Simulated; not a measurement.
Relaxed (001) slab cut from InGaAs₂ (space group P-4m2 (No. 115)); the slab's formula is In3Ga2As4, its outer planes In (top) and In (bottom):

```
CELL_PARAMETERS angstrom
4.20908 0.00000 0.00000
0.00000 4.20908 0.00000
0.00000 0.00000 26.99948
ATOMIC_POSITIONS crystal
In 0.00000 0.00000 0.27210
As 0.50000 0.00000 0.33765
Ga 0.50000 0.50000 0.38859
As 0.00000 0.50000 0.44019
In 0.00000 0.00000 0.50000
As 0.50000 0.00000 0.55981
Ga 0.50000 0.50000 0.61141
As 0.00000 0.50000 0.66235
In 0.00000 0.00000 0.72790
```

Level of theory: DFT PBE, scalar-relativistic, plane waves, PAW. Cutoff 420 eV; k points 8×8×1 on the computed 9-atom cell (Γ-centred); Gaussian smearing, width 0.10 eV; no spin polarisation. The cell repeats along c with a dipole correction in the vacuum.

The potential is the smooth part; its values at the atoms depend on the PAW datasets.

**Question.** How does the plane-averaged electrostatic potential energy of an electron run along c, counted from the Fermi level?

**Answer.**
| z (Å) | V (eV) |
| --- | --- |
| 2.53 | 4.51 |
| 2.81 | 4.51 |
| 3.09 | 4.51 |
| 3.37 | 4.51 |
| 3.66 | 4.51 |
| 3.94 | 4.51 |
| 4.22 | 4.50 |
| 4.50 | 4.48 |
| 4.78 | 4.45 |
| 5.06 | 4.39 |
| 5.34 | 4.28 |
| 5.62 | 4.06 |
| 5.91 | 3.64 |
| 6.19 | 2.83 |
| 6.47 | 1.18 |
| 6.75 | -1.51 |
| 7.03 | -3.75 |
| 7.31 | -4.68 |
| 7.59 | -4.29 |
| 7.87 | -2.73 |
| 8.16 | -0.97 |
| 8.44 | -0.66 |
| 8.72 | -0.29 |
| 9.00 | 0.42 |
| 9.28 | 0.18 |
| 9.56 | -1.02 |
| 9.84 | -1.91 |
| 10.12 | -1.68 |
| 10.41 | -1.68 |
| 10.69 | -1.67 |
| 10.97 | -1.77 |
| 11.25 | -1.79 |
| 11.53 | -0.71 |
| 11.81 | 0.17 |
| 12.09 | -0.07 |
| 12.37 | -0.99 |
| 12.66 | -1.62 |
| 12.94 | -2.67 |
| 13.22 | -4.04 |
| 13.50 | -4.55 |
| 13.78 | -4.04 |
| 14.06 | -2.67 |
| 14.34 | -1.62 |
| 14.62 | -0.99 |
| 14.91 | -0.07 |
| 15.19 | 0.17 |
| 15.47 | -0.71 |
| 15.75 | -1.79 |
| 16.03 | -1.77 |
| 16.31 | -1.67 |
| 16.59 | -1.68 |
| 16.87 | -1.68 |
| 17.16 | -1.91 |
| 17.44 | -1.02 |
| 17.72 | 0.18 |
| 18.00 | 0.42 |
| 18.28 | -0.29 |
| 18.56 | -0.66 |
| 18.84 | -0.97 |
| 19.12 | -2.73 |
| 19.41 | -4.29 |
| 19.69 | -4.68 |
| 19.97 | -3.75 |
| 20.25 | -1.51 |
| 20.53 | 1.18 |
| 20.81 | 2.83 |
| 21.09 | 3.64 |
| 21.37 | 4.06 |
| 21.66 | 4.28 |
| 21.94 | 4.39 |
| 22.22 | 4.45 |
| 22.50 | 4.48 |
| 22.78 | 4.50 |
| 23.06 | 4.51 |
| 23.34 | 4.51 |
| 23.62 | 4.51 |
| 23.91 | 4.51 |
| 24.19 | 4.51 |
| 24.47 | 4.51 |

The vacuum level lies 4.52 eV above the Fermi level.

Cost: 1 run of about 3.9 core-minutes, on Intel Xeon Platinum 8488C (Sapphire Rapids) (shared hosts).